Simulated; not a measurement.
A crystal relaxed with r2SCAN in a plane-wave code has space group I-4 (No. 82) and a = 5.921 Å, c = 8.234 Å.

```json
{"atom": "Cs", "site": "2a", "x": "0.0000", "y": "0.0000", "z": "0.0000"}
{"atom": "Li", "site": "2c", "x": "0.0000", "y": "0.5000", "z": "0.2500"}
{"atom": "Xx", "site": "2b", "x": "0.0000", "y": "0.0000", "z": "0.5000"}
{"atom": "O", "site": "8g", "x": "0.0649", "y": "0.2365", "z": "0.3755"}
```

The r2SCAN gap is direct at Γ: 5.32 eV. The HSE06 gap is direct at Γ: 6.26 eV. With PBE the gap is 4.82 eV and direct, at Γ. Meshes: r2SCAN 6×6×6, HSE06 4×4×4, PBE 6×6×6. r2SCAN's ε∞ is 2.5 in all directions.

Q: Which element is Xx?
A. Mo
B. W
C. Cr

A: B. Xx is W: CsLiWO4 (I-4) from a database of computed structures. Around Cs lie 8 O at 3.18–3.42 Å; around Li lie 4 O at 1.91 Å; around W lie 4 O at 1.78 Å; around O lie 1 W at 1.78 Å and 1 Li at 1.91 Å and 2 Cs at 3.18–3.42 Å.

No spin polarisation and no zero-point or thermal motion.

No spin-orbit coupling is included; it can move band edges with weight on the heavy atoms by tenths of an eV.

The meshes of the hybrids are coarse, so their gaps aren't converged to the digits shown.

For some runs the program warns that the potential is rough where the density is thin, which bears on the empty states there.

Run times: 7 timed runs behind this (inputs of 7 atoms) took 7.7 s to 3.8 min of wall time each (median 48 s), on 4 threads of Arm Neoverse V2. Of these: PBE band structure, 7.7 s; r2SCAN single point, 13 s; PBE relaxation, 34 s; r2SCAN relaxation, 48 s; HSE06 single point, 1.9 min. Each time covers all that its run computed. The hosts were shared with other jobs. The program was a development build.
